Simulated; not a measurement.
Level of theory: DFT PBE, scalar-relativistic, plane waves, PAW, and for the lanthanide a 4f-in-core norm-conserving potential. All cells share a 690 eV cutoff and Γ-centred k meshes spaced about 0.3 Å⁻¹ or finer (0.25 for metals, 2π included). No spin polarisation in the final relaxations.

These are static total energies at zero pressure. All come from trial cells, and lower structures may exist.

**Question.** Which of these relaxed structures of TmPt2 is the lowest in energy?
A.

```cif
data_structure
_symmetry_space_group_name_H-M 'P6/mmm'
_symmetry_Int_Tables_number 191
_cell_length_a 4.4282
_cell_length_b 4.4282
_cell_length_c 3.5801
_cell_angle_alpha 90.000
_cell_angle_beta 90.000
_cell_angle_gamma 120.000
_cell_volume 60.80
loop_
_atom_site_label
_atom_site_type_symbol
_atom_site_symmetry_multiplicity
_atom_site_Wyckoff_symbol
_atom_site_fract_x
_atom_site_fract_y
_atom_site_fract_z
_atom_site_occupancy
Tm1 Tm 1 a 0.00000 0.00000 0.00000 1
Pt1 Pt 2 d 0.33333 0.66667 0.50000 1
```

B.

```cif
data_structure
_symmetry_space_group_name_H-M 'I4/mmm'
_symmetry_Int_Tables_number 139
_cell_length_a 3.5407
_cell_length_b 3.5407
_cell_length_c 9.0194
_cell_angle_alpha 90.000
_cell_angle_beta 90.000
_cell_angle_gamma 90.000
_cell_volume 113.08
loop_
_atom_site_label
_atom_site_type_symbol
_atom_site_symmetry_multiplicity
_atom_site_Wyckoff_symbol
_atom_site_fract_x
_atom_site_fract_y
_atom_site_fract_z
_atom_site_occupancy
Tm1 Tm 2 b 0.50000 0.50000 0.00000 1
Pt1 Pt 4 e 0.00000 0.00000 0.16428 1
```

C.

```cif
data_structure
_symmetry_space_group_name_H-M 'Fd-3m:1'
_symmetry_Int_Tables_number 227
_cell_length_a 7.6369
_cell_length_b 7.6369
_cell_length_c 7.6369
_cell_angle_alpha 90.000
_cell_angle_beta 90.000
_cell_angle_gamma 90.000
_cell_volume 445.41
loop_
_atom_site_label
_atom_site_type_symbol
_atom_site_symmetry_multiplicity
_atom_site_Wyckoff_symbol
_atom_site_fract_x
_atom_site_fract_y
_atom_site_fract_z
_atom_site_occupancy
Tm1 Tm 8 b 0.25000 0.75000 0.25000 1
Pt1 Pt 16 c 0.87500 0.87500 0.12500 1
```

**Answer.** C. It has the cubic Laves (C15) type, space group Fd-3m (No. 227); the next, A, with space group P6/mmm (No. 191), lies 152 meV/atom higher. Counting all near atoms (those within 1.25 times the shortest distance at each site; a plus sign parts nearer from farther groups), the lowest has Tm 16, Pt 6+6 and the next has Tm 12+2, Pt 3+6.

Spin–orbit coupling, which can matter for Pt, is left out. The Fd-3m cell has imaginary phonons, to 51i cm⁻¹ on its k mesh, which in a cell without a gap can be an artefact. Without a clear test, and held by symmetry: P6/mmm and I4/mmm. The Fd-3m cell has the structure into which a cell as deposited in COD relaxes. Some candidate types were left out of the draw beforehand, so a known form may be missing.

The lanthanide is trivalent by construction, without f bands, f moments or other valences.

Time and hardware: 8 of the runs behind this (PBE cell relaxation; inputs of 3 to 6 atoms) took 16 s to 2.3 min of wall time each (median 67 s), on one thread of Arm Neoverse V2. Launch command: `dft run input.yaml --threads 1 --pin off --max-ram 2816MiB --backend cpu --events-out ev --progress --plain --runs-dir out`. The hosts were shared with other jobs. The program was a development build.
